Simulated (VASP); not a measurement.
## SnS2: single point with PBE+D3(BJ)

The system is SnS2.

```
CELL_PARAMETERS angstrom
3.66860 0.00000 0.00000
-1.83430 3.17710 0.00000
0.00000 0.00000 11.65235
ATOMIC_POSITIONS crystal
Sn 0.33333 0.66667 0.62508
Sn 0.66667 0.33333 0.12508
S 0.66667 0.33333 0.75188
S 0.33333 0.66667 0.25188
S 0.00000 0.00000 0.99804
S 0.00000 0.00000 0.49804
```

Measurements of this composition are mostly on another form, of space group No. 164.

```yaml
Program: VASP 6.6.1
Task: single point
Functional: PBE
Dispersion: D3(BJ)
Potentials_or_basis: VASP PAW PBE potentials, release 64 (Sn_d, S)
Cutoff: 520 eV
k_mesh: 9 × 9 × 4
Occupations: gaussian, width 0.02 eV
Spin: no spin polarisation
```

```
Pressure                   : -0.1 GPa
Largest force              : 0.008 eV/Å
Band gap on the k mesh     : 1.16 eV, indirect (least direct gap 1.48 eV)
Dispersion energy per atom : -0.327 eV
```

Forces in eV/Å, atoms in the order of the input:
```
Sn   0.000  0.000  0.001
Sn   0.000  0.000  0.001
S    0.000  0.000 -0.008
S    0.000  0.000 -0.008
S    0.000  0.000  0.007
S    0.000  0.000  0.007
```

Levels at points of the mesh, in eV from the valence-band top:
| k point | band 23 | band 24 | band 25 | band 26 | band 27 | band 28 | band 29 | band 30 |
| --- | --- | --- | --- | --- | --- | --- | --- | --- |
| (0.00, 0.00, 0.00) | -0.46 | -0.29 | -0.29 | -0.01 | 1.76 | 3.01 | 3.52 | 3.67 |
| (0.00, 0.00, 0.50) | -0.36 | -0.36 | -0.36 | -0.36 | 2.51 | 2.51 | 3.59 | 3.59 |

Run time: 120 s on 1 thread of AMD EPYC 9R45 96-Core Processor (Zen 5) (shared host), peak memory 0.29 GiB.

Caveat: spin-orbit coupling is left out, which moves the levels of the heavy elements; an odd mesh through Γ misses points on the zone boundary, where band edges often lie.
